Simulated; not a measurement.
Nb2AlC:

```
Nb Al C
1.0
     3.12257    0.00000    0.00000
    -1.56128    2.70422    0.00000
     0.00000    0.00000   13.93807
Nb Al C
4 2 2
Direct
  0.33333 0.66667 0.41025
  0.66667 0.33333 0.91025
  0.66667 0.33333 0.58975
  0.33333 0.66667 0.08975
  0.66667 0.33333 0.25000
  0.33333 0.66667 0.75000
  0.00000 0.00000 0.50000
  0.00000 0.00000 0.00000
```

The cell is a database's computed one.

| Item | Value |
| --- | --- |
| Program | unnamed code |
| Task | relaxation of cell and atoms |
| Functional | PBEsol |
| Potentials or basis | built-in PAW |
| Cutoff | 420 eV (not typed: the program's choice for these potentials) |
| k mesh | 10 × 10 × 2 |
| Occupations | fermi-dirac, width 0.05 eV |
| Spin | no spin polarisation |

At the start: volume 14.71 Å³/atom.

Question: Where does the relaxation end?

Answer: It ends after 6 steps and the volume is 14.36 Å³/atom (-2.4 %); space group P6_3/mmc (No. 194, to 0.05 Å).

Step by step:
| step | energy change (eV) | largest force (eV/Å) | volume (Å³) |
| --- | --- | --- | --- |
| 1 | 0.0000 | 0.7318 | 117.69 |
| 2 | -0.0496 | 0.3741 | 112.59 |
| 3 | -0.0834 | 0.0529 | 115.19 |
| 4 | -0.0839 | 0.0638 | 114.77 |
| 5 | -0.0846 | 0.0013 | 114.86 |
| 6 | -0.0828 | 0.0015 | 114.86 |

Final structure:
```cif
data_structure
_symmetry_space_group_name_H-M 'P 1'
_symmetry_Int_Tables_number 1
_cell_length_a 3.0947
_cell_length_b 3.0947
_cell_length_c 13.8481
_cell_angle_alpha 90.000
_cell_angle_beta 90.000
_cell_angle_gamma 120.000
_cell_volume 114.86
loop_
_atom_site_label
_atom_site_type_symbol
_atom_site_fract_x
_atom_site_fract_y
_atom_site_fract_z
_atom_site_occupancy
Nb1 Nb 0.33333 0.66667 0.41157 1
Nb2 Nb 0.66667 0.33333 0.91157 1
Nb3 Nb 0.66667 0.33333 0.58843 1
Nb4 Nb 0.33333 0.66667 0.08843 1
Al1 Al 0.66667 0.33333 0.25000 1
Al2 Al 0.33333 0.66667 0.75000 1
C1 C 0.00000 0.00000 0.50000 1
C2 C 0.00000 0.00000 0.00000 1
```

Caveat: the plane-wave basis is chosen anew once the cell has moved, so the energies of steps on either side of that aren't comparable; the PAW data sets come from PBE, with cores solved anew for the run's functional, which leaves a small shift of forces and pressure.

Timing: the PBEsol cell relaxation behind this (8 atoms in its input) took 30 s of wall time on 4 threads of Intel Xeon at 2.5 GHz (Skylake/Cascade Lake), with a peak memory of 0.56 GiB. Command: `dft run input.yaml --threads 4 --pin off --max-ram 11264MiB --backend cpu --events-out ev --progress --plain --runs-dir out`. The host was shared, and the program was a development build.
